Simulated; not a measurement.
## NbRu: enthalpy against pressure

NbRu, Pm-3m, a = 3.173 Å. The structure is a COD entry; whether it is the stable form wasn't checked. The program: PBE, PAW, 420 eV, Γ-centred 14×14×14 mesh on 2 atoms, Gaussian smearing 0.10 eV; no spin polarisation. Cell and atoms are relaxed at each pressure, and no other structure is tried, so the rows at high pressure may lie past a change of phase. y is the enthalpy over the state at zero pressure; there V0 = 15.978 Å³/atom. The pressures are the targets, met within 0.02 GPa.

| P (GPa) | y (eV/atom) |
| --- | --- |
| -3.0 | -0.3010 |
| 0.0 | 0.0000 |
| 3.0 | 0.2972 |
| 8.0 | 0.7846 |
| 15.0 | 1.4519 |
| 30.0 | ? |
| 60.0 | 5.4284 |

Task: Fit y = c1 P + c2 P² + c3 P³ to the other rows, say what c1 and c2 mean, and predict the missing value.

Result: Least squares on the rows shown. y = 0.099677 P − 0.00020542 P² + 8.6717×10⁻⁷ P³. Since dH/dP = V, c1 is V0: 0.099677 eV/GPa × 160.2 = 15.968 Å³ against 15.978; c2 = −V0/(2B0) gives B0 = 243 GPa, where a Birch–Murnaghan fit to the volumes of the same runs (not shown) gives 233 GPa: a cubic over this range folds the higher terms into c2. At P = 30.0 the fit asked for gives 2.8288 eV/atom. The run gave 2.8315 eV/atom, so the fit is 0.0027 eV/atom too low, 0.047 % of the span of the series, against an rms of 0.00007 eV/atom on the fitted rows. With a term in P⁴ added, a fit to the same known rows predicts 2.8314 eV/atom, so most of the miss is curvature that the known rows already hold.

Cost: 7 of the runs behind this (inputs of 2 atoms) took 22 to 36 s of wall time each (median 27 s), on one thread of Arm Neoverse V1 (where recorded). For example: PBE cell relaxation, 22 s. Some hosts were shared, and the program was a development build.
